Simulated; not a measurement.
AlAs:

```
CELL_PARAMETERS angstrom
4.00239 0.00000 0.00000
-2.00120 3.46617 0.00000
0.00000 0.00000 6.57780
ATOMIC_POSITIONS crystal
As 0.66667 0.33333 0.87532
As 0.33333 0.66667 0.37532
Al 0.66667 0.33333 0.50068
Al 0.33333 0.66667 0.00068
```

Measurements of this composition are mostly on another form, of space group No. 216.

Base run:

```yaml
Program: an electronic-structure code
Functional: LDA
Potentials_or_basis: all-electron LAPW, scalar-relativistic
Cutoff: 235 eV (chosen from the basis error)
Basis_error_allowed: 0.002 eV/atom
k_mesh: 8 × 8 × 4
Occupations: fermi-dirac, width 0.05 eV
Spin: no spin polarisation
```

Its results: band gap on the k mesh 1.66 eV, indirect (least direct gap 1.66 eV); pressure -1.7 GPa; largest force 0.004 eV/Å.

Q: The run is repeated on the same cell with these changes: functional from LDA to PBE. What comes out?

A: Band gap on the k mesh 1.75 eV, indirect (least direct gap 1.79 eV); pressure 2.1 GPa; largest force 0.010 eV/Å.

PBE binds less tightly than LDA, so the same cell stands under more pressure.

Wall time of the runs with 4 atoms in the input: LDA band structure, 38 s; PBE band structure, 38 s. They ran on 2 threads of Arm Neoverse V1. This isn't a like-for-like benchmark. The hosts were shared, so the times are rough. The program was a development build.
